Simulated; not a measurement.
# TlBr (Pm-3m): a series of runs

One crystal, TlBr, is run at these levels: PBE; tasks: single point, equation of state.

Program: an electronic-structure code. These are calculated values, not measurements. Logs are shortened: lines on timing, memory, paths and dates and some standing lists are left out, and cuts for length are marked.

## (1) The crystal as given

It takes space group Pm-3m (No. 221, cubic). Conventional cell: a = 3.980 Å, b = 3.980 Å, c = 3.980 Å, α = 90.00°, β = 90.00°, γ = 90.00°. Tl (site symmetry m-3m) is surrounded by 8 Br at 3.45 Å. Around Br (site symmetry m-3m) lie 8 Tl at 3.45 Å.

## (2) Single point, PBE, 29.63 Å³/atom (volume scaled by 0.94)

File input.yaml:

```yaml
crystal:
  lattice:
    - [3.8987527127, 0.0, 0.0]
    - [0.0, 3.8987527127, 0.0]
    - [0.0, 0.0, 3.8987527127]
  atoms:
    - { symbol: Tl, position: [0.0, 0.0, 0.0] }
    - { symbol: Br, position: [0.5, 0.5, 0.5] }
hamiltonian:
  xc: pbe
  pseudopotentials: { kind: paw }
kpoints:
  mp_grid: { grid: [7, 7, 7] }
scf:
  occupations: { method: fermi_dirac, width: 0.05 }
output:
  forces: true
  stress: true
  eigenvalues: true
```

Potentials or basis: built-in PAW.

The run is started by

```console
$ dft run input.yaml --threads 2 --pin off --max-ram 5632MiB --backend cpu --events-out ev --progress --plain --runs-dir out
```

What it wrote:

```text
Warning: RAYON_NUM_THREADS=2 ignored (pool sized by the plan → 2); use --threads N
Engine: dft, x86_64-unknown-linux-gnu
Pseudopotentials: kind: paw
Pseudopotential: Tl, paw, valence charge 13, recommended cutoff 420 eV (normal), Tl.paw
Pseudopotential: Br, paw, valence charge 7, recommended cutoff 420 eV (normal), Br.paw
Functional definition: PBE
  parameter kappa = 0.804
  parameter beta = 0.06672455060314922
  exchange = pbe_x(kappa = kappa, mu = beta*pi^2/3)
  correlation = pbe_c(beta = beta)
Crystal: 2 atoms, lattice volume = 59.262 Å³
Basis set: ecut = 420 eV, 1189 PW (Γ), exchange–correlation on 54×54×54 points (8 copies of the dense FFT grid, shifted against one another)
Bands: 14, of which v1, the nominal top of the filled ones, is band 10 counted from 1 (9 counted from 0)
Symmetry: 48 space group operations
Space group: Pm-3m (ITA 221), of the structure as read, at distance tolerance 3.9e-5 Å
k-points: 20 of 343
Non-local potential: Tl, projectors of the file, l = 0: 2, l = 1: 2, l = 2: 2, l = 3: 1
Non-local potential: Br, projectors of the file, l = 0: 2, l = 1: 2, l = 2: 2
PAW form: soft (Blöchl's): semilocal exchange-correlation on the pseudo side does not see the compensation charge
PAW one-centre angular grid: Tl, 590 points (default); XC on 64 Gauss nodes
PAW one-centre angular grid: Br, 110 points (default); XC on 64 Gauss nodes
Initial density: superposition of atomic densities (neutral atoms: chi_scale 0, normalization atom), corrected by the library's trained network
Initial wavefunctions: pseudopotential atomic-orbital guess
Functional: x = pbe(κ = 0.804, μ = 0.2195149727645171), c = pbe(β = 0.06672455060314922)
SCF iter   1: F=—  HF=-14228.945370 eV  |F-HF|=—  |Δ(HF+E_count)|=         —  Δρ=3.17e-4  dr2=3.56e-5  ethr=1.77e-3  ⟨swp⟩=6.4  Hψ=1594  notcnv=0
preconditioner: auto → none  [insulator: Δε(μ)=2.199 eV  Ē_g=13.210 eV  σ=0.050 eV  W_gap=1.00  n_scr=6 (ndim 8)  ℏωp=21.6 eV  f_vac=0.000  D(μ)=0.00/eV (n_scr^D=0)  ε∞_Penn≈3.7]
SCF iter   2: F=—  HF=-14228.944495 eV  |F-HF|=—  |Δ(HF+E_count)|=   8.75e-4  Δρ=3.85e-4  dr2=1.51e-4  ethr=1.78e-7  ⟨swp⟩=3.8  Hψ=908  notcnv=0
SCF iter   3: F=—  HF=-14228.944475 eV  |F-HF|=—  |Δ(HF+E_count)|=   2.05e-5  Δρ=1.42e-4  dr2=6.47e-6  ethr=1.78e-7  ⟨swp⟩=2.0  Hψ=480  notcnv=0
SCF iter   4: F=—  HF=-14228.944482 eV  |F-HF|=—  |Δ(HF+E_count)|=   7.33e-6  Δρ=8.11e-5  dr2=2.83e-6  ethr=3.24e-8  ⟨swp⟩=3.0  Hψ=491  notcnv=0
SCF iter   5: F=—  HF=-14228.944486 eV  |F-HF|=—  |Δ(HF+E_count)|=   4.27e-6  Δρ=4.57e-5  dr2=2.34e-6  ethr=1.42e-8  ⟨swp⟩=2.0  Hψ=480  notcnv=0
SCF iter   6: F=—  HF=-14228.944486 eV  |F-HF|=—  |Δ(HF+E_count)|=   5.82e-7  Δρ=2.03e-5  dr2=4.56e-7  ethr=1.17e-8  ⟨swp⟩=1.3  Hψ=305  notcnv=0
SCF iter   7: F=-14228.944486 eV  HF=-14228.944486 eV  |F-HF|=2.57e-8  |Δ(HF+E_count)|=   1.27e-7  Δρ=5.78e-6  dr2=3.61e-8  ethr=5.00e-10  ⟨swp⟩=3.9  Hψ=1123  notcnv=0
SCF 1 converged in 7 iterations: F = -14228.944486 eV  dr2 = 3.61e-8
SCF converged after 7 iterations
Free energy (F): -14228.944486 eV
Harris-Foulkes:  -14228.944486 eV  (|F-HF|=2.57e-8)
Internal energy: -14228.944486 eV  (E = F + TS)
E sigma→0 (E₀):  -14228.944486 eV
Fermi energy:    6.932263 eV
--- Per-component energies (eV) ---
  E_band       = -28.139977
  E_kinetic    = 465.698190
  E_local      = -1178.019158  (includes V_loc(G=0)·N_el)
  E_nonlocal   = 388.248597
  E_hartree    = 411.555644
  E_xc         = -496.111439
  E_vxc        = -246.477441  (∫ρ·V_xc dr)
  E_paw        = -12408.545999  (= ΣΔE_a)
  E_vpaw       = -280.699625  (= ΣTr[D̂ρ^β])
  E_aug_tail   = 0.000034  (compensation charges beyond the density's cutoff)
  E_ewald      = -1411.770356
  E_smearing   = -0.000000  (= −TS)
  E_closure    = -0.000000  (closes the sum)
  Σ components = -14228.944486   (vs F -14228.944486, Δ=0.00e0)
--- Forces (eV/Å), atoms counted from 1 ---
  atom   1  Tl    -0.00000000     0.00000000    -0.00000000
  atom   2  Br     0.00000000     0.00000000     0.00000000
  max |Σ_I F_I| component: 1.08e-30 eV/Å
--- Stress (GPa, compression-positive) ---
        3.077200       0.000000       0.000000
        0.000000       3.077200      -0.000000
        0.000000       0.000000       3.077200
  P = ⅓ Tr σ = 3.0772 GPa (30.772 kbar)
--- Band table (eV; the first three rows and the last of 20) ---
  k-point 0: bands = ["-8.1057", "-4.2328", "-4.2328", "-4.0215", "-4.0215", "-4.0215", "1.2232", "4.4327", "4.4327", "4.4327", "12.8474", "12.8474", "13.4642", "13.4642"]
  k-point 1: bands = ["-8.0544", "-4.2302", "-4.2032", "-4.0360", "-4.0360", "-4.0202", "0.9904", "4.5305", "4.5305", "4.5912", "11.6106", "12.9699", "13.1290", "13.1290"]
  k-point 2: bands = ["-7.9337", "-4.2245", "-4.1393", "-4.0684", "-4.0684", "-4.0173", "0.5024", "4.7655", "4.7655", "5.0829", "9.6421", "12.4003", "12.4003", "13.3097"]
  k-point 19: bands = ["-7.4881", "-4.1837", "-4.1837", "-4.1557", "-3.9662", "-3.9662", "2.8836", "3.7542", "3.7542", "3.7846", "8.1596", "8.1596", "8.7454", "18.1879"]
```

Run time: 0.64 s. Hardware: 2 threads of Intel Xeon Platinum 8488C (Sapphire Rapids), shared host; peak memory 0.36 GiB.

What came out:

- Free energy: -14228.9445 eV
- Pressure: 3.1 GPa
- Band gap on the k mesh: 2.20 eV, direct

Caveat: odd divisions of the mesh miss points on the zone boundary, where band edges often lie, so the gap on the mesh can be too wide; spin-orbit coupling is left out, which as a rule narrows the gap of such compounds by several tenths of an eV.

## (3) Single point, PBE, 30.26 Å³/atom (volume scaled by 0.96)

Changes to input.yaml since step 2:

```diff
@@ -2,5 +2,5 @@
   lattice:
-    - [3.8987527127, 0.0, 0.0]
-    - [0.0, 3.8987527127, 0.0]
-    - [0.0, 0.0, 3.8987527127]
+    - [3.9262096223, 0.0, 0.0]
+    - [0.0, 3.9262096223, 0.0]
+    - [0.0, 0.0, 3.9262096223]
   atoms:
@@ -19 +19,5 @@
   eigenvalues: true
+  write_density: true
+  write_potential: true
+  elf: true
+  volumetric_format: npy
```

Potentials or basis: built-in PAW.

The run is started by

```console
$ dft run input.yaml --threads 2 --pin off --max-ram 5632MiB --backend cpu --events-out ev --progress --plain --runs-dir out
```

Run time: 0.69 s. Hardware: 2 threads of Intel Xeon Platinum 8488C (Sapphire Rapids), shared host; peak memory 0.37 GiB.

The run converged. Its results:

```
Free energy            : -14228.9659 eV
Pressure               : 2.4 GPa
Band gap on the k mesh : 2.23 eV, direct
```

Caveat: odd divisions of the mesh miss points on the zone boundary, where band edges often lie, so the gap on the mesh can be too wide; spin-orbit coupling is left out, which as a rule narrows the gap of such compounds by several tenths of an eV.

## (4) Single point, PBE, 30.89 Å³/atom (volume scaled by 0.98)

File input.yaml:

```yaml
crystal:
  lattice:
    - [3.9532877857, 0.0, 0.0]
    - [0.0, 3.9532877857, 0.0]
    - [0.0, 0.0, 3.9532877857]
  atoms:
    - { symbol: Tl, position: [0.0, 0.0, 0.0] }
    - { symbol: Br, position: [0.5, 0.5, 0.5] }
hamiltonian:
  xc: pbe
  pseudopotentials: { kind: paw }
kpoints:
  mp_grid: { grid: [7, 7, 7] }
scf:
  occupations: { method: fermi_dirac, width: 0.05 }
output:
  forces: true
  stress: true
  eigenvalues: true
```

The run is started by

```console
$ dft run input.yaml --threads 2 --pin off --max-ram 5632MiB --backend cpu --events-out ev --progress --plain --runs-dir out
```

Run time: 0.61 s. Hardware: 2 threads of Intel Xeon Platinum 8488C (Sapphire Rapids), shared host; peak memory 0.36 GiB.

The run converged. Its results:

```yaml
Free_energy: -14228.9823 eV
Pressure: 1.8 GPa
Band_gap_on_the_k_mesh: 2.26 eV, direct
```

Caveat: odd divisions of the mesh miss points on the zone boundary, where band edges often lie, so the gap on the mesh can be too wide; spin-orbit coupling is left out, which as a rule narrows the gap of such compounds by several tenths of an eV.

## (5) Single point, PBE, 31.52 Å³/atom

Changes to input.yaml since step 4:

```diff
@@ -2,5 +2,5 @@
   lattice:
-    - [3.9532877857, 0.0, 0.0]
-    - [0.0, 3.9532877857, 0.0]
-    - [0.0, 0.0, 3.9532877857]
+    - [3.98, 0.0, 0.0]
+    - [0.0, 3.98, 0.0]
+    - [0.0, 0.0, 3.98]
   atoms:
```

The run is started by

```console
$ dft run input.yaml --threads 2 --pin off --max-ram 5632MiB --backend cpu --events-out ev --progress --plain --runs-dir out
```

It took 1.2 s on 2 threads of Intel Xeon Platinum 8488C (Sapphire Rapids), shared host; peak memory 0.37 GiB.

It converged, with:

* Free energy: -14228.9940 eV
* Pressure: 1.2 GPa
* Band gap on the k mesh: 2.29 eV, direct

Caveat: odd divisions of the mesh miss points on the zone boundary, where band edges often lie, so the gap on the mesh can be too wide; spin-orbit coupling is left out, which as a rule narrows the gap of such compounds by several tenths of an eV.

## (6) Single point, PBE, 32.15 Å³/atom (volume scaled by 1.02)

Changes to input.yaml since step 5:

```diff
@@ -2,5 +2,5 @@
   lattice:
-    - [3.98, 0.0, 0.0]
-    - [0.0, 3.98, 0.0]
-    - [0.0, 0.0, 3.98]
+    - [4.006358384, 0.0, 0.0]
+    - [0.0, 4.006358384, 0.0]
+    - [0.0, 0.0, 4.006358384]
   atoms:
```

Potentials or basis: built-in PAW.

The run is started by

```console
$ dft run input.yaml --threads 2 --pin off --max-ram 5632MiB --backend cpu --events-out ev --progress --plain --runs-dir out
```

Run time: 0.61 s. Hardware: 2 threads of Intel Xeon Platinum 8488C (Sapphire Rapids), shared host; peak memory 0.36 GiB.

It converged, with:

```
Free energy            : -14229.0017 eV
Pressure               : 0.7 GPa
Band gap on the k mesh : 2.32 eV, direct
```

Caveat: odd divisions of the mesh miss points on the zone boundary, where band edges often lie, so the gap on the mesh can be too wide; spin-orbit coupling is left out, which as a rule narrows the gap of such compounds by several tenths of an eV.

## (7) Single point, PBE, 32.78 Å³/atom (volume scaled by 1.04)

Changes to input.yaml since step 6:

```diff
@@ -2,5 +2,5 @@
   lattice:
-    - [4.006358384, 0.0, 0.0]
-    - [0.0, 4.006358384, 0.0]
-    - [0.0, 0.0, 4.006358384]
+    - [4.0323744272, 0.0, 0.0]
+    - [0.0, 4.0323744272, 0.0]
+    - [0.0, 0.0, 4.0323744272]
   atoms:
```

The run is started by

```console
$ dft run input.yaml --threads 2 --pin off --max-ram 5632MiB --backend cpu --events-out ev --progress --plain --runs-dir out
```

Run time: 0.6 s. Hardware: 2 threads of Intel Xeon Platinum 8488C (Sapphire Rapids), shared host; peak memory 0.37 GiB.

Results (log left out):

```
Free energy            : -14229.0058 eV
Pressure               : 0.3 GPa
Band gap on the k mesh : 2.35 eV, direct
```

Caveat: odd divisions of the mesh miss points on the zone boundary, where band edges often lie, so the gap on the mesh can be too wide; spin-orbit coupling is left out, which as a rule narrows the gap of such compounds by several tenths of an eV.

## (8) Single point, PBE, 33.41 Å³/atom (volume scaled by 1.06)

Changes to input.yaml since step 7:

```diff
@@ -2,5 +2,5 @@
   lattice:
-    - [4.0323744272, 0.0, 0.0]
-    - [0.0, 4.0323744272, 0.0]
-    - [0.0, 0.0, 4.0323744272]
+    - [4.0580590332, 0.0, 0.0]
+    - [0.0, 4.0580590332, 0.0]
+    - [0.0, 0.0, 4.0580590332]
   atoms:
```

The run is started by

```console
$ dft run input.yaml --threads 2 --pin off --max-ram 5632MiB --backend cpu --events-out ev --progress --plain --runs-dir out
```

Wall time 0.62 s (2 threads of Intel Xeon Platinum 8488C (Sapphire Rapids), shared host); peak memory 0.37 GiB.

It converged, with:

| Property | Result |
| --- | --- |
| Free energy | -14229.0067 eV |
| Pressure | -0.1 GPa |
| Band gap on the k mesh | 2.37 eV, direct |

Caveat: odd divisions of the mesh miss points on the zone boundary, where band edges often lie, so the gap on the mesh can be too wide; spin-orbit coupling is left out, which as a rule narrows the gap of such compounds by several tenths of an eV.

## (9) Equation of state, PBE

Potentials or basis: built-in PAW.

No new run: the results of the series are fitted here.

Results:

```yaml
Equilibrium_volume: "33.28 Å³/atom (rough: see the caveat)"
Bulk_modulus: 19.6 GPa (rough)
```

Energy against volume, from the lowest point:
```tsv
volume (Å³/atom)	energy (meV/atom)
29.631	31.10
30.262	20.37
30.892	12.21
31.522	6.34
32.153	2.48
32.783	0.44
33.414	0.00
```

Caveat: the minimum lies near or beyond the end of the volumes run. Spin-orbit coupling is left out, which matters for the levels of Tl.
